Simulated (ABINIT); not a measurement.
Zr2CN, 4 atoms in the cell. The structure is trigonal, space group R-3m (No. 166). Conventional cell: a = 3.290 Å, b = 3.290 Å, c = 16.118 Å, α = 90.00°, β = 90.00°, γ = 120.00°. Zr (site symmetry 3m) has 3 C at 2.32 Å and 3 N at 2.34 Å as nearest neighbours. N (site symmetry -3m) has 6 Zr at 2.34 Å as nearest neighbours. C (site symmetry -3m) has 6 Zr at 2.32 Å as nearest neighbours. The cell comes from a database or a generator and needn't be the stable form of this composition.

```yaml
Program: ABINIT 10.8.3 (patched build)
Task: single point
Functional: PBEsol
Potentials_or_basis: PseudoDojo NC SR PBEsol v0.4.1 standard
Cutoff: 1143 eV
k_mesh: 9 × 9 × 9
Occupations: fermi-dirac, width 0.05 eV
Spin: no spin polarisation
```

Potentials or basis: PseudoDojo NC SR PBEsol v0.4.1 standard.

The run is started by

```console
$ mpirun --bind-to none -np 4 abinit run.abi > log 2>&1
```

Hardware: 4 MPI ranks on Arm Neoverse V2, on a shared host.

Problem. Estimate the wall time of this run.

Solution. It took 2.3 min on 4 MPI ranks on Arm Neoverse V2, with other jobs on the host, peak memory 0.68 GiB a rank. Counts: scf iterations 12, mpi ranks 4, k points 85, bands 21, plane waves 4445.
